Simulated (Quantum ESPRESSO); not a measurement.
## RbAu under changes of volume

One of the cells (34.410 Å³/atom); the others are scaled copies at fixed shape and fractional positions:

```
Au Rb
1.0
     4.09800    0.00000    0.00000
     0.00000    4.09800    0.00000
     0.00000    0.00000    4.09800
Au Rb
1 1
Cartesian
  0.0000 0.0000 0.0000
  2.0490 2.0490 2.0490
```

| Property | Result |
| --- | --- |
| Program | Quantum ESPRESSO 7.5 |
| Functional | PBE |
| Potentials or basis | SSSP 1.3 efficiency PBE |
| Cutoff | 816 eV |
| Density cutoff | 3265 eV |
| k mesh | 7 × 7 × 7 |
| Occupations | fermi-dirac, width 0.05 eV |
| Spin | no spin polarisation |

```tsv
volume (Å³/atom)	energy over the lowest point (meV/atom)	pressure (GPa)	gap on the mesh (eV)
32.345	26.23	2.1	1.07
33.034	?	?	?
33.722	11.49	1.3	1.09
34.410	6.61	0.9	1.11
35.098	3.17	0.6	1.12
35.786	1.01	0.3	1.14
36.475	0.00	0.1	1.15
```

Problem. What does the run at 33.034 Å³/atom give?

Solution. Energy over the lowest point 17.96 meV/atom; pressure 1.7 GPa; gap on the mesh 1.08 eV.

Worked out: A Birch-Murnaghan fit of order 3 (a polynomial in V^(-2/3)) to the other rows has its minimum at 36.80 Å³/atom, just outside them, with B0 = V·E''(V) = 12.2 GPa and B' = 4.8. It gives 17.96 meV/atom at 33.034 Å³/atom, against the run's 17.96, and -dE/dV = 1.7 GPa, against 1.7. A straight line through the other rows of the gap, of slope 0.691 eV per unit of ln V, gives 1.08 eV, against the run's 1.08.

Energies are extrapolated to zero smearing.

Caveats: spin-orbit coupling is left out, which moves the levels of the heavy elements; an odd mesh through Γ misses points on the zone boundary, where band edges often lie.

Timing: 7 timed runs behind this (PBE single point; inputs of 2 atoms) took 19 to 24 s of wall time each (median 20 s), on one thread of Arm Neoverse V1. Launch command: `OMP_NUM_THREADS=1 pw.x -in pw.in > pw.out`. The hosts were shared, so the times are rough.
